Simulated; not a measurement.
# SrWO₄ — 87Sr nuclear quadrupole resonance

Cell: an entry of the Crystallography Open Database (COD; perhaps a calculated or model structure) (listed for 0.2 GPa) whose atoms were relaxed with PBE, the cell held.

Space group I4_1/a:1 (No. 88); a = 5.3910, c = 11.8930 Å.

```csv
site,Wyckoff,site symmetry,x,y,z
Sr,4a,-4..,0.0000,0.5000,0.2500
W,4b,-4..,0.5000,0.0000,0.2500
O,16f,1,0.7370,0.8560,0.1666
```

One atom of each set is listed; the run and its k-mesh use a cell of 12 atoms with edges of 7.06, 7.06, 7.06 Å.

Level of theory: DFT, PBE, plane waves and PAW, scalar-relativistic, 420 eV cutoff, Γ-centred 5×5×5 k-points, Fermi–Dirac smearing 0.02 eV.

87Sr: I = 9/2, Q = 305.0 mb (year-2017 value). Static lattice, zero field.

(1) At which frequencies do the 87Sr NQR lines lie?

Answers

(1) For I = 9/2 and η = 0 the lines are |C_Q|/24 times 1, 2, 3 and 4; η shifts the lowest up most.

```
site  atoms  V_zz (10²¹ V/m²)  C_Q (MHz)     η   line frequencies (MHz)
  Sr      2             -3.04      -22.4  0.00  0.933, 1.87, 2.80, 3.73
```

An axis of threefold or higher order runs through Sr, so V_zz lies along it and η is zero.

Without spin–orbit coupling (the program notes it for Sr) the gradients can shift by some per cent, and by up to a factor of two, as the program warns.

The run behind this (12 atoms in its input) took 23 s of wall time on one thread of AMD EPYC 9R45 (Zen 5). Command: `dft run input.yaml --threads 1 --pin off --max-ram 3072MiB --backend cpu --events-out ev --progress --plain --runs-dir out`. The host was shared, so the time is rough. The program was a development build.
